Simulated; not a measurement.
# TaC under changes of volume

One of the cells (10.985 Å³/atom); the others are scaled copies at fixed shape and fractional positions:

```xyz
2
Lattice="0.0000 2.2230 2.2230 2.2230 0.0000 2.2230 2.2230 2.2230 0.0000" Properties=species:S:1:pos:R:3 pbc="T T T"
Ta    0.0000    0.0000    0.0000
C     2.2230    2.2230    2.2230
```

```yaml
Program: an electronic-structure code
Functional: r2SCAN
Potentials_or_basis: all-electron LAPW, scalar-relativistic
Cutoff: 330 eV (chosen from the basis error)
Basis_error_allowed: 0.001 eV/atom
k_mesh: 10 × 10 × 10
Occupations: fermi-dirac, width 0.05 eV
Spin: no spin polarisation
```

```csv
volume (Å³/atom),energy over the lowest point (meV/atom),pressure (GPa)
10.326,62.69,28.1
10.546,30.45,19.1
10.766,?,?
10.985,0.18,3.5
11.205,0.00,-3.1
11.425,8.52,-9.1
11.645,24.89,-14.6
```

Task: What does the run at 10.766 Å³/atom give?

Result: Energy over the lowest point 9.98 meV/atom; pressure 10.9 GPa.

Worked out: A Birch-Murnaghan fit of order 3 (a polynomial in V^(-2/3)) to the other rows has its minimum at 11.10 Å³/atom with B0 = V·E''(V) = 336 GPa and B' = 4.1. It gives 9.98 meV/atom at 10.766 Å³/atom, against the run's 9.98, and -dE/dV = 10.9 GPa, against 10.9.

Energies are extrapolated to zero smearing.

Timing: 7 timed runs behind this (r2SCAN single point; inputs of 2 atoms) needed 16 to 17 s of wall time each (median 17 s), on one thread of Arm Neoverse V1. Launch command: `dft run input.yaml --threads 1 --pin off --max-ram 3072MiB --backend cpu --events-out ev --progress --plain --runs-dir out`. The hosts were shared with other jobs. The program was a development build.
